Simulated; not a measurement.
# YSn3: band structure with PBEsol

The system is YSn3.

```xyz
4
Lattice="4.7003 0.0000 0.0000 0.0000 4.7003 0.0000 0.0000 0.0000 4.7003" Properties=species:S:1:pos:R:3 pbc="T T T"
Sn    0.0000    2.3502    2.3502
Sn    2.3502    0.0000    2.3502
Sn    2.3502    2.3502    0.0000
Y     0.0000    0.0000    0.0000
```

The cell is a database's computed one.

```json
{
 "Program": "unnamed code",
 "Task": "band structure",
 "Functional": "PBEsol",
 "Potentials or basis": "all-electron LAPW, scalar-relativistic",
 "Cutoff": "152 eV (chosen from the basis error)",
 "Basis error allowed": "0.002 eV/atom",
 "k mesh": "6 × 6 × 6",
 "Occupations": "fermi-dirac, width 0.05 eV",
 "Spin": "no spin polarisation"
}
```

```json
{
 "Pressure": "-1.9 GPa",
 "Band gap along the path": "none (metal or under the smearing width)"
}
```

Levels at the corners of the path, in eV from the Fermi level:
| point | band 41 | band 42 | band 43 | band 44 | band 45 | band 46 |
| --- | --- | --- | --- | --- | --- | --- |
| Γ | -3.04 | -3.04 | 1.28 | 1.28 | 1.28 | 1.29 |
| X | -2.71 | -1.97 | -0.32 | -0.32 | -0.04 | 0.64 |
| M | -1.51 | -1.51 | -0.80 | -0.08 | 0.55 | 0.55 |
| Γ | -3.04 | -3.04 | 1.28 | 1.28 | 1.28 | 1.29 |
| R | -3.63 | -3.63 | -3.63 | 0.67 | 2.37 | 2.37 |
| X | -2.71 | -1.97 | -0.32 | -0.32 | -0.04 | 0.64 |

It took 28 s on 2 threads of Intel(R) Xeon(R) Processor @ 2.50GHz (Skylake/Cascade Lake) (shared host), peak memory 0.4 GiB.

Caveat: spin-orbit coupling is left out, which moves the levels of the heavy elements.
